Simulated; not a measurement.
# Co (P6_3/mmc): further runs, part 2 of 2

The steps go on from the part before.

## (3) Relaxation of cell and atoms, BLYP+D4, collinear spin, ferromagnetic start

input.yaml

```yaml
crystal:
  lattice:
    - [2.4705617809, 0.0, 0.0]
    - [-1.2352808905, 2.1395692639, 0.0]
    - [0.0, 0.0, 8.0882338]
  atoms:
    - { symbol: Co, position: [0.6666666667, 0.3333333333, 0.75], spin: 2.0 }
    - { symbol: Co, position: [0.0, 0.0, 0.5], spin: 2.0 }
    - { symbol: Co, position: [0.3333333333, 0.6666666667, 0.25], spin: 2.0 }
    - { symbol: Co, position: [0.0, 0.0, 0.0], spin: 2.0 }
hamiltonian:
  xc: blyp
  pseudopotentials: { kind: paw }
  dispersion: d4
magnetization:
  spin_polarized: true
kpoints:
  mp_grid: { grid: [12, 12, 4] }
scf:
  occupations: { method: fermi_dirac, width: 0.05 }
output:
  forces: true
  stress: true
relax:
  f_tol: 0.01
  max_steps: 40
  cell: { stress_tol: 0.05 }
```

Potentials or basis: built-in PAW.

The run is started by

```console
> dft run input.yaml --threads 2 --pin off --max-ram 5120MiB --backend cpu --events-out ev --progress --plain --runs-dir out
```

The program printed:

```text
Warning: RAYON_NUM_THREADS=2 ignored (pool sized by the plan → 2); use --threads N
Engine: dft, x86_64-unknown-linux-gnu
Pseudopotentials: kind: paw
Pseudopotential: Co, paw, valence charge 17, recommended cutoff 420 eV (normal), Co.paw
Functional definition: BLYP
  parameter beta = 0.0042
  parameter a = 0.04918
  parameter b = 0.132
  parameter c = 0.2533
  parameter d = 0.349
  exchange = b88_x(beta = beta)
  correlation = lyp_c(a = a, b = b, c = c, d = d)
Crystal: 4 atoms, lattice volume = 42.754 Å³
Basis set: ecut = 420 eV, 813 PW (Γ), exchange–correlation on 36×36×120 points (8 copies of the dense FFT grid, shifted against one another)
Bands: 46, of which v1, the nominal top of the filled ones, is band 34 counted from 1 (33 counted from 0)
Symmetry: 24 space group operations
Space group: P63/mmc (ITA 194), of the structure as read, at distance tolerance 3.5e-5 Å
Magnetic group: BNS 194.263 (UNI 1493), of the structure as read, at distance tolerance 3.5e-5 Å
k-points: 57 of 576
Non-local potential: Co, projectors of the file, l = 0: 3, l = 1: 2, l = 2: 3, l = 3: 1
PAW form: soft (Blöchl's): semilocal exchange-correlation on the pseudo side does not see the compensation charge
PAW frozen core: Co, regenerated for the run's functional, and the local potential with it (the file was generated under x = pbe(κ = 0.804, μ = 0.2195149727645171), c = pbe(β = 0.06672455060314922))
PAW one-centre angular grid: Co, 590 points (default); XC on 64 Gauss nodes
Initial density: superposition of atomic densities (chi_scale 0.1, normalization cell)
Starting moments: Σ|m| = 8 μB on 4 of 4 sites
Initial wavefunctions: pseudopotential atomic-orbital guess
Functional: x = b88, c = lyp
SCF iter   1: F=—  HF=-20537.643180 eV  |F-HF|=—  |Δ(HF+E_count)|=         —  Δρ=7.89e-2 (↑3.58e-2 ↓7.89e-2)  dr2=3.07e0  dr2_m=2.37e-1  M=7.152 μB ∫|m|=7.474 μB  β_m=0.30  ethr=3.10e-3  ⟨swp⟩=5.7  Hψ=17519  notcnv=0  defer=16
Mixer restart at iter 1: flushing history
preconditioner: auto → Kerker (q_TF=auto, 2.948 Å⁻¹)  [metal: Δε(μ)=0.006 eV  Ē_g=9.298 eV  σ=0.050 eV  W_gap=0.03  n_scr=12 (ndim 8)  ℏωp=34.1 eV  f_vac=0.000  D(μ)=2.63/eV (n_scr^D=38)]
spin=Collinear: Kerker preconditioning applied to the charge; magnetization (m = ρ↑ − ρ↓) channel mixes plain (no charge-response kernel on spin).
SCF iter   2: F=—  HF=-20537.052452 eV  |F-HF|=—  |Δ(HF+E_count)|=   5.91e-1  Δρ=2.76e-2 (↑1.32e-2 ↓2.76e-2)  dr2=1.38e-1  dr2_m=1.41e-1  M=7.069 μB ∫|m|=7.461 μB  β_m=0.35  ethr=3.10e-3  ⟨swp⟩=2.3  Hψ=8085  notcnv=0  defer=407
SCF iter   3: F=—  HF=-20538.501694 eV  |F-HF|=—  |Δ(HF+E_count)|=         —  Δρ=1.22e-2 (↑1.22e-2 ↓1.09e-2)  dr2=4.60e-2  dr2_m=2.57e-2  M=6.820 μB ∫|m|=7.241 μB  β_m=0.35  ethr=2.02e-4  ⟨swp⟩=2.2  Hψ=7819  notcnv=0  defer=412
[... 73 lines left out ...]
basis re-selected at this cell: Δ(F+E_penalty+E_count) = -4.751e-4 eV, ΔP = +0.028 GPa vs the last step (what re-selecting the basis moved, of the pressure what is left beyond the Pulay correction that the steps carried, after the strain that the cell walked since its last selection, with what the two solves' SCF thresholds leave and, on support functions, any second-order correction that the steps lacked; it is no measure of the basis error at this ecutwfc). The dense FFT grid was sized anew with the basis: this SCF ran on 18×18×54 points, the steps before it on 18×18×60, so part of this shift can come from that change (see relax.cell in the input reference). This SCF's stress stands 4.04e-2 GPa from its target on what of the cell is left free (relax.cell.stress_tol is 5.00e-2 GPa) and its largest allowed force component is 1.94e-17 eV/Å (relax.f_tol is 1.00e-2 eV/Å): within both
SCF converged after 10 iterations
Magnetization: 6.4893 μB (37.2446 up, 30.7554 down)
Absolute magnetization: 7.0186 μB (∫|ρ↑−ρ↓|, with the PAW one-centre terms)
Spin contamination: 0.0944 ħ² per cell (⟨S²⟩ above its minimum at these occupations)
Per-site moments (μB) at R_I (Å): [(1.6939061949979946, 1.0185447062365214), (1.6728487123510845, 1.0185447062365216), (1.6939061949979943, 1.0185447062365216), (1.6728487123510838, 1.0185447062365214)]
Free energy (F): -20540.285934 eV
Harris-Foulkes:  -20540.285934 eV  (|F-HF|=2.91e-11)
Internal energy: -20540.252018 eV  (E = F + TS)
E sigma→0 (E₀):  -20540.268976 eV
Entropy (-TS):   -0.033916 eV (-8.479 meV/atom)
Fermi energy:    19.374247 eV
--- Per-component energies (eV) ---
  E_band       = -927.746926
  E_kinetic    = 1818.869768
  E_local      = -11299.994249  (includes V_loc(G=0)·N_el)
  E_nonlocal   = 1816.403997
  E_hartree    = 4753.985503
  E_xc         = -630.310692
  E_vxc        = -810.760870  (∫ρ·V_xc dr)
  E_paw        = -6106.941037  (= ΣΔE_a)
  E_vpaw       = -1960.237081  (= ΣTr[D̂ρ^β])
  E_aug_tail   = 0.000248  (compensation charges beyond the density's cutoff)
  E_ewald      = -10888.951714
  E_disp       = -3.342203  (pairwise vdW)
  E_core_change = 0.028361  (= ΣΔE_core)
  E_smearing   = -0.033916  (= −TS)
  E_closure    = 0.000000  (closes the sum)
  Σ components = -20540.285934   (vs F -20540.285934, Δ=0.00e0)
--- Forces (eV/Å), atoms counted from 1 ---
  atom   1  Co     0.00000000    -0.00000000     0.00000000
  atom   2  Co     0.00000000     0.00000000     0.00000000
  atom   3  Co    -0.00000000     0.00000000     0.00000000
  atom   4  Co     0.00000000    -0.00000000     0.00000000
  max |Σ_I F_I| component: 1.16e-18 eV/Å
--- Stress (GPa, compression-positive) ---
        0.040418       0.000000       0.000000
        0.000000       0.040418       0.000000
        0.000000       0.000000      -0.022653
  P = ⅓ Tr σ = 0.0194 GPa (0.194 kbar)
--- Relaxed structure (4 steps of the walk, 4 accepted, 1 SCFs on fresh bases) ---
  F+E_penalty+E_count = -20540.28593404 eV   max|allowed force component| = 1.937e-17 eV/Å   (the final SCF, on the basis selected at the relaxed cell)
  cell:  # Å, volume = 43.0339 Å³
    - [2.4867477134573845, 2.905668997572778e-11, 0.0]
    - [-1.2433738567538561, 2.1535866926424325, 0.0]
    - [0.0, 0.0, 8.035561354848824]
  atoms:
    - { symbol: Co, position: [0.6666666666666667, 0.33333333333333337, 0.7500000000000001] }
    - { symbol: Co, position: [-2.0254012102741406e-35, -1.0665821410264366e-35, 0.5] }
    - { symbol: Co, position: [0.3333333333333333, 0.6666666666666669, 0.25] }
    - { symbol: Co, position: [-1.9429658853699576e-35, -1.957354039050473e-35, 3.3484924536856874e-36] }
```

It took 98 s on 2 threads of Intel Xeon at 2.50GHz (Skylake/Cascade Lake), shared host; peak memory 0.51 GiB.

Results:

* Free energy: -20540.2859 eV
* Relaxed volume: 10.76 Å³/atom
* Relaxed cell: a = 2.487 Å, b = 2.487 Å, c = 8.036 Å, α = 90.00°, β = 90.00°, γ = 120.00°
* Space group after relaxing (to 0.05 Å): P6_3/mmc (No. 194)
* Energy gained by relaxing: 1.4 meV/atom
* Ionic steps: 5
* Pressure after relaxing: 0.0 GPa
* Net moment: 6.49 μB per cell
* Absolute moment: 7.02 μB per cell
* Site moments: Co +1.69, +1.67 μB

The path:
```tsv
step	energy change (eV)	largest force (eV/Å)	volume (Å³)
1	0.0000	0.0000	42.75
2	-0.0033	0.0000	42.89
3	-0.0051	0.0000	43.02
4	-0.0050	0.0000	43.03
5	-0.0055	0.0000	43.03
```

Final structure:
```yaml
crystal:
  lattice:
    - [2.48675, 0.00000, 0.00000]
    - [-1.24337, 2.15359, 0.00000]
    - [0.00000, 0.00000, 8.03556]
  atoms:
    - { symbol: Co, position: [0.66667, 0.33333, 0.75000] }
    - { symbol: Co, position: [0.00000, 0.00000, 0.50000] }
    - { symbol: Co, position: [0.33333, 0.66667, 0.25000] }
    - { symbol: Co, position: [0.00000, 0.00000, 0.00000] }
```

Caveat: the plane-wave basis is chosen anew once the cell has moved, so the energies of steps on either side of that aren't comparable; the PAW data sets come from PBE, with cores solved anew for the run's functional, which leaves a small shift of forces and pressure.

## (4) Relaxation of cell and atoms, exchange-only PBE, collinear spin, ferromagnetic start

Changes to input.yaml since step 3:

```diff
@@ -11,5 +11,4 @@
 hamiltonian:
-  xc: blyp
+  xc: { exchange: pbe, correlation: none }
   pseudopotentials: { kind: paw }
-  dispersion: d4
 magnetization:
```

The run is started by

```console
> dft run input.yaml --threads 2 --pin off --max-ram 5120MiB --backend cpu --events-out ev --progress --plain --runs-dir out
```

Run time: 3.1 min. Hardware: 2 threads of Intel Xeon at 2.50GHz (Skylake/Cascade Lake), shared host; peak memory 0.51 GiB.

Results (log left out):

```yaml
Free_energy: -20366.3148 eV
Relaxed_volume: 12.55 Å³/atom
Relaxed_cell: a = 2.611 Å, b = 2.611 Å, c = 8.501 Å, α = 90.00°, β = 90.00°, γ = 120.00°
Space_group_after_relaxing_to_0.05_Å: P6_3/mmc (No. 194)
Energy_gained_by_relaxing: 166.7 meV/atom
Ionic_steps: 9
Pressure_after_relaxing: 0.0 GPa
Net_moment: 7.02 μB per cell
Absolute_moment: 7.99 μB per cell
Site_moments: Co +1.87, +1.86 μB
```

The path:
```
step  energy change (eV)  largest force (eV/Å)  volume (Å³)
   1              0.0000                0.0000        42.75
   2             -0.4919                0.0000        46.19
   3             -0.6277                0.0000        49.05
   4             -0.6308                0.0000        49.67
   5             -0.6308                0.0000        49.63
   6             -0.6639                0.0000        49.63
   7             -0.6662                0.0000        50.12
   8             -0.6661                0.0000        50.21
   9             -0.6668                0.0000        50.21
```

Final structure:
```yaml
crystal:
  lattice:
    - [2.61150, 0.00000, 0.00000]
    - [-1.30575, 2.26162, 0.00000]
    - [0.00000, 0.00000, 8.50090]
  atoms:
    - { symbol: Co, position: [0.66667, 0.33333, 0.75000] }
    - { symbol: Co, position: [0.00000, 0.00000, 0.50000] }
    - { symbol: Co, position: [0.33333, 0.66667, 0.25000] }
    - { symbol: Co, position: [0.00000, 0.00000, 0.00000] }
```

Caveat: the volume moved by over 15 %; the plane-wave basis is chosen anew once the cell has moved, so the energies of steps on either side of that aren't comparable; the PAW data sets come from PBE, with cores solved anew for the run's functional, which leaves a small shift of forces and pressure.

## (5) Summary

```tsv
level	pressure (GPa)	moment (μB)	relaxed volume (Å³/atom)
RPBE+D4	0.0	6.63	10.61
BLYP+D4	0.0	6.49	10.76
exchange-only PBE	0.0	7.02	12.55
```

Alike in all rows: task relaxation of cell and atoms; potentials or basis built-in PAW; spin collinear, ferromagnetic start; cell relaxed; k mesh 12 × 12 × 4; cutoff (eV) 420; smearing fermi-dirac 0.05 eV.

Caveats: the plane-wave basis is chosen anew once the cell has moved, so the energies of steps on either side of that aren't comparable; the PAW data sets come from PBE, with cores solved anew for the run's functional, which leaves a small shift of forces and pressure; the volume moved by over 15 % (some runs).

Total energies depend on the potentials used, so only differences within one code and one set of settings carry meaning.
